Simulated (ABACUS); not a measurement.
**SnS2 (Berndtite-2T): equation of state with PBE**

SnS2 (Berndtite-2T):

```
Sn S
1.0
     3.63900    0.00000    0.00000
    -1.81950    3.15147    0.00000
     0.00000    0.00000    5.86800
Sn S
1 2
Direct
  0.00000 0.00000 0.00000
  0.66667 0.33333 0.75000
  0.33333 0.66667 0.25000
```

```yaml
Program: ABACUS 3.10.1
Task: equation of state
Functional: PBE
Potentials_or_basis: PseudoDojo NC SR 0.5 PBE standard
Cutoff: 1361 eV
Density_cutoff: 5442 eV
Basis: DZP LCAO (the cutoffs set its grid)
k_mesh: 7 × 7 × 5
Occupations: fermi-dirac, width 0.05 eV
Spin: no spin polarisation
```

* Equilibrium volume: 24.27 Å³/atom (rough: see the caveat)
* Bulk modulus at fixed shape and positions: 69 GPa (rough)

Energy against volume, from the lowest point:
```csv
volume (Å³/atom),energy (meV/atom)
21.086,114.25
21.983,53.31
22.880,16.79
23.778,0.00
```

All runs of the series together: 16 s on 4 threads of AMD EPYC 9R45 96-Core Processor (Zen 5) (shared host).

Caveat: the atomic orbitals were generated for these runs and aren't a published set; the minimum lies near or beyond the end of the volumes run; the cell was scaled at fixed shape and fractional positions, which overstates the stiffness of a crystal with free parameters, most of all of layers and chains; this functional lacks dispersion, which binds the layers, so the pressure and a relaxed spacing across them are unreliable; the basis of atomic orbitals isn't converged, which shifts pressures, moduli and gaps.
